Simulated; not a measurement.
Runs of the program on SnF4. The structure is tetragonal, space group I4/mmm (No. 139). The conventional cell has a = 4.050 Å, b = 4.050 Å, c = 7.930 Å, α = 90.00°, β = 90.00°, γ = 90.00°. Sn (site symmetry 4/mmm) is surrounded by 6 F at 1.88 to 2.02 Å. Around F (site symmetry mmm) lie 2 Sn at 2.02 Å. F (site symmetry 4mm) is surrounded by 1 Sn at 1.88 Å.

```tsv
level	gap on the mesh (eV)	pressure (GPa)	relaxed volume (Å³/atom)
PBE	(b)	0.0	15.16
PBE+D4	3.23	0.0	13.85
PBE+D3(BJ)	3.23	0.0	13.95
PBE+D3(BJ)-ATM	3.23	0.0	(a)
```

Alike in all rows: task relaxation of cell and atoms; potentials or basis built-in PAW; no spin polarisation; cell relaxed; k mesh 9 × 9 × 9; cutoff (eV) 420; smearing fermi-dirac 0.05 eV.

Problem. Estimate the missing entries.

Solution. (a) 14.01; (b) 3.26.

Caveats: odd divisions of the mesh miss points on the zone boundary, where band edges often lie, so the gap on the mesh can be too wide; the plane-wave basis is chosen anew once the cell has moved, so the energies of steps on either side of that aren't comparable; spin-orbit coupling is left out, which moves the levels of the heavy elements; the volume moved by over 15 % (some runs).

A k mesh can miss the band edges, and the runs leave out spin-orbit coupling on Sn.

Timing: 4 timed runs behind this (inputs of 5 atoms) needed 36 to 81 s of wall time each, on 2 threads of Arm Neoverse V2. For example: PBE+D3(BJ) cell relaxation, 36 s; PBE+D4 cell relaxation, 38 s; PBE cell relaxation, 81 s. This isn't a like-for-like benchmark. The hosts were shared, and the program was a development build.
